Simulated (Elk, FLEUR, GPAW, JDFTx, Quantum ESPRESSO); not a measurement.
# Pb: programs and potentials compared

```
Pb
1.0
     0.00000    2.47502    2.47502
     2.47502    0.00000    2.47502
     2.47502    2.47502    0.00000
Pb
1
Cartesian
  0.0000 0.0000 0.0000
```

Alike in all runs: task equation of state; functional LDA; k mesh 9 × 9 × 9; occupations fermi-dirac, width 0.05 eV; no spin polarisation; no spin-orbit coupling. LDA stands for any of its common fits.

```json
{"program and potentials": "FLEUR, all-electron, FLAPW", "plane-wave cutoff (eV)": "-", "notes": "-", "equilibrium volume (Å³/atom)": "28.98", "bulk modulus (GPa)": "53.3"}
{"program and potentials": "GPAW, the program's PAW data sets (release 1.2.1) made for this functional", "plane-wave cutoff (eV)": "600", "notes": "-", "equilibrium volume (Å³/atom)": "28.86", "bulk modulus (GPa)": "55.4"}
{"program and potentials": "Quantum ESPRESSO, PseudoDojo 0.4.1 SR LDA standard", "plane-wave cutoff (eV)": "762", "notes": "-", "equilibrium volume (Å³/atom)": "28.99", "bulk modulus (GPa)": "54.5"}
{"program and potentials": "Elk, all-electron APW+lo, large basis", "plane-wave cutoff (eV)": "-", "notes": "-", "equilibrium volume (Å³/atom)": "29.02", "bulk modulus (GPa)": "54.6"}
{"program and potentials": "Quantum ESPRESSO, PseudoDojo 0.4.1 SR LDA stringent", "plane-wave cutoff (eV)": "980", "notes": "-", "equilibrium volume (Å³/atom)": "28.98", "bulk modulus (GPa)": "54.3"}
{"program and potentials": "Quantum ESPRESSO, GBRV 1.5 LDA", "plane-wave cutoff (eV)": "612", "notes": "-", "equilibrium volume (Å³/atom)": "28.92", "bulk modulus (GPa)": "55.3"}
{"program and potentials": "JDFTx, PseudoDojo-SR-LDA-0.4.1-standard", "plane-wave cutoff (eV)": "762", "notes": "-", "equilibrium volume (Å³/atom)": "28.98", "bulk modulus (GPa)": "54.6"}
```

The equilibrium volume spans 28.86 (GPAW, the program's PAW data sets (release 1.2.1) made for this functional) to 29.02 Å³/atom (Elk, all-electron APW+lo, large basis), with all-electron results at 28.98 to 29.02. The bulk modulus spans 53.3 (FLEUR, all-electron, FLAPW) to 55.4 GPa (GPAW, the program's PAW data sets (release 1.2.1) made for this functional), with all-electron results at 53.3 to 54.6. For a metal such a mesh isn't converged, which the comparison doesn't need.

Differences between rows come from potentials, basis sets and numerical settings, since the functional is the same but for its coding. Runs on potential files found faulty are left out.

Wall times, where recorded: LDA equation of state in Quantum ESPRESSO (3 runs), 36 s to 1.9 min each on one thread. They ran on various AMD EPYC and Arm Neoverse processors. The times give a sense of scale. The hosts were shared, so the times are rough. Quantum ESPRESSO was version 7.5.
